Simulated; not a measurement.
How much does the functional matter for the cell of Rb₂PtC₂?

The starting cell is an entry of the Crystallography Open Database (2001):

```xyz
5
Lattice="5.3688 0.0000 0.0000 -2.6844 4.6495 0.0000 0.0000 0.0000 5.2245" Properties=species:S:1:pos:R:3 pbc="T T T"
Rb    0.0000    3.0997    1.4409
Rb    2.6844    1.5498    3.7836
Pt    0.0000    0.0000    0.0000
C     0.0000    0.0000    1.9822
C     0.0000    0.0000    3.2423
```

Atoms and cell were relaxed at zero pressure with plane-wave PAW DFT (one set of PAW datasets, made under PBE, for all functionals; 420 eV; 6×6×6 Γ-centred mesh, fermi-dirac occupations of width 0.020 eV; no spin polarisation, no spin-orbit coupling, no dispersion correction), keeping the symmetry (P-3m1, No. 164).

Question: How do the functionals compare with each other and with the entry?

Answer: The relaxed conventional cells:

```tsv
functional	a (Å)	c (Å)	volume (Å³/atom)	formation energy (eV/atom)
LDA	5.214	5.164	24.31	-0.020
PBEsol	5.339	5.197	25.66	-0.009
PBE	5.470	5.237	27.14	-0.072
the entry	5.369	5.224	26.08	–
```

LDA gives the smallest volume and PBE the largest, 11.6 % more, the usual order, since LDA overbinds and PBE's gradient terms loosen the lattice. Against the entry's volume: LDA -6.8 %, PBEsol -1.6 %, PBE +4.0 %; PBEsol comes nearest. The axis a stretches most from LDA to PBE (4.9 %), so it is the softest direction. The formation energies span 0.06 eV an atom, lowest under PBE.

Caveats: each relaxation keeps the start's symmetry, so a distorted cell may lie lower; computed cells are at 0 K with fixed nuclei, while the entry holds thermal expansion, often some tenths of a per cent in volume and more in soft crystals; no spin-orbit coupling, which moves formation energies of heavy elements; formation energies are at zero smearing against the elements' usual phases under the same functional, gases as free molecules, uncorrected.

Timing: 4 timed runs behind this (inputs of 5 atoms) took 21 to 34 s of wall time each, on 2 threads of Arm Neoverse V1. Launch command: `dft run input.yaml --threads 2 --pin off --max-ram 5632MiB --backend cpu --events-out ev --progress --plain --runs-dir out`. The hosts were shared, so the times are rough. The program was a development build.
